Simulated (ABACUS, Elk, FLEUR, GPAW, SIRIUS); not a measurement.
## Fitting the PBEsol energy curve of CdF2

Space group Fm-3m (No. 225). a = 5.388 Å, b = 5.388 Å, c = 5.388 Å, α = 90.00°, β = 90.00°, γ = 90.00°
| atom | site | symmetry | x | y | z |
| --- | --- | --- | --- | --- | --- |
| Cd | 4a | m-3m | 0.0000 | 0.0000 | 0.0000 |
| F | 8c | -43m | 0.2500 | 0.2500 | 0.7500 |

The cell was scaled at fixed shape and fractions and run with SIRIUS, all-electron FP-LAPW, apw+lo standard; PBEsol, k mesh 9 × 9 × 9 on the cell of 3 atoms, fermi-dirac occupations of 0.05 eV, no spin polarisation, no spin-orbit coupling. Energies are those that the program minimises, any entropy of the smearing included.

| V (Å³/atom) | energy over the lowest row (meV/atom) |
| --- | --- |
| 12.2526 | 15.823 |
| 12.5133 | 6.292 |
| 12.7740 | 1.179 |
| 13.0347 | 0.000 |
| 13.2954 | ? |
| 13.5561 | 7.714 |
| 13.8168 | 15.804 |

Task: Fit the third-order Birch-Murnaghan form, give V0, B0 and B′, and predict the energy left open.

Result: With y = (V0/V)^(2/3), E = E0 + (9 V0 B0/16) [(y - 1)³ B′ + (y - 1)² (6 - 4y)]. Least squares through the rows shown give V0 = 12.9872 Å³/atom, E0 = -0.048 meV, B0 = 108.7 GPa (1 eV/Å³ = 160.218 GPa) and B′ = 5.10, with a largest miss of 0.014 meV. At V = 13.2954 the form with these constants gives 2.318 meV; the run gave 2.310 meV an atom. Other set-ups at this level, from all their volumes (Å³/atom, GPa): ABACUS, PseudoDojo NC SR 0.4.1 PBEsol standard, plane waves: V0 12.998, B0 108.4; Elk, all-electron APW+lo, large basis: V0 13.002, B0 108.3; FLEUR, all-electron, FLAPW: V0 12.999, B0 108.3; GPAW, PAW data sets generated for this functional: V0 12.972, B0 109.7.

Wall times with 3 atoms in the input: PBEsol equation of state in GPAW, 3.1 min on one thread. The hosts were shared, so the times are rough.
